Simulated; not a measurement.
Set up this calculation, as the native input.

```yaml
Task: single point
Functional: PBEsol
Potentials_or_basis: all-electron LAPW, scalar-relativistic
Cutoff: 260 eV (chosen from the basis error)
Basis_error_allowed: 0.001 eV/atom
k_mesh: 11 × 11 × 11
Occupations: fermi-dirac, width 0.05 eV
Spin: no spin polarisation
```

Ge2Mo:

```
Mo Ge
1.0
    -1.66010    1.66010    4.09319
     1.66010   -1.66010    4.09319
     1.66010    1.66010   -4.09319
Mo Ge
1 2
Cartesian
  0.0000 0.0000 0.0000
  0.0000 0.0000 2.7697
  0.0000 0.0000 5.4167
```

The cell comes from a database or a generator and needn't be the stable form of this composition.

The input as run:

input.yaml

```yaml
crystal:
  lattice:
    - [-1.6600964644, 1.6600964644, 4.0931896642]
    - [1.6600964644, -1.6600964644, 4.0931896642]
    - [1.6600964644, 1.6600964644, -4.0931896642]
  atoms:
    - { symbol: Mo, position: [0.0, 0.0, 0.0] }
    - { symbol: Ge, position: [0.33832571, 0.33832571, 0.0] }
    - { symbol: Ge, position: [0.66167429, 0.66167429, 0.0] }
kpoints:
  mp_grid: { grid: [11, 11, 11] }
scf:
  occupations: { method: fermi_dirac, width: 0.05 }
hamiltonian:
  xc: pbesol
  pseudopotentials: { kind: all_electron, lapw: { basis_error: 0.001 } }
output:
  forces: true
  stress: true
  eigenvalues: true
  populations: true
```

Potentials or basis: all-electron LAPW, scalar-relativistic.

Launch:

```sh
$ dft run input.yaml --threads 2 --pin off --max-ram 8192MiB --backend cpu --events-out ev --progress --plain --runs-dir out
```

Results of the run:

* Pressure: -2.3 GPa
* Largest force: 0.062 eV/Å
* Band gap on the k mesh: none (metal or under the smearing width)

Run time: 41 s on 2 threads of Intel(R) Xeon(R) Platinum 8375C CPU @ 2.90GHz (Ice Lake) (shared host), peak memory 0.77 GiB.
